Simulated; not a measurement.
LiPt: strain and displacement

```xyz
2
Lattice="2.7463 0.0000 0.0000 -1.3731 2.3783 0.0000 0.0000 0.0000 4.1705" Properties=species:S:1:pos:R:3 pbc="T T T"
Li    0.0000    0.0000    2.0852
Pt    1.3731    0.7928    0.0000
```

Atom numbers follow the list: Li1, Pt2.

The cell is the one relaxed in the Materials Project (mp-11807), not relaxed further here; entries there can be hypothetical.

Spin polarisation is left out, and whether a magnetic state lies lower isn't shown here.

No spin–orbit coupling, which matters for the heavy atoms here.

The calculation used DFT, PBE, all-electron PAW with datasets made for the crystal, scalar-relativistic.

Settings: a Γ-centred 14×14×8 k mesh, Fermi–Dirac smearing of 0.03 eV, cutoff 260 eV (chosen by the program for this cell), no spin polarisation.

The unchanged cell is at 2.47 GPa, so energy changes include a term −P ΔV where the volume moves.

In a metal, stresses and small energies carry noise from the k mesh.

x, y and z are the Cartesian axes of the cell as listed; fractional coordinates follow a strain, and an engineering shear is twice the off-diagonal strain component.

(1) One change gave: energy change +17 meV/atom; stress change (xx, yy, zz, yz, xz, xy) -10.37, -10.37, -2.42, 0.00, 0.00, 0.00 GPa, compression positive. Which change was it?
A. x and y strained by +3 %, z held
B. xy engineering shear strain of +1 %
C. atom 2 (Pt) moved by (0.0000, 0.0000, 0.0500) Å

## Answers

(1) A. For xy engineering shear strain of +1 %: energy change under 1 meV/atom; stress change (xx, yy, zz, yz, xz, xy) 0.01, 0.05, 0.01, 0.00, 0.00, -1.02 GPa, compression positive; change of the force on Pt2 (-0.018, 0.000, 0.000) eV/Å. For atom 2 (Pt) moved by (0.0000, 0.0000, 0.0500) Å: energy change +3 meV/atom; stress change (xx, yy, zz, yz, xz, xy) 0.08, 0.08, 0.18, 0.00, 0.00, 0.00 GPa, compression positive; change of the force on Pt2 (0.000, 0.000, -0.240) eV/Å.

Time and hardware: 4 timed runs behind this (inputs of 2 atoms) took 15 to 67 s of wall time each, on one thread of Arm Neoverse V2 or Intel Xeon 6975P-C (Granite Rapids). Launch command: `dft run input.yaml --threads 1 --pin off --max-ram 2048MiB --backend cpu --events-out ev --progress --plain --runs-dir out`. The hosts were shared, so the times are rough. The program was a development build.
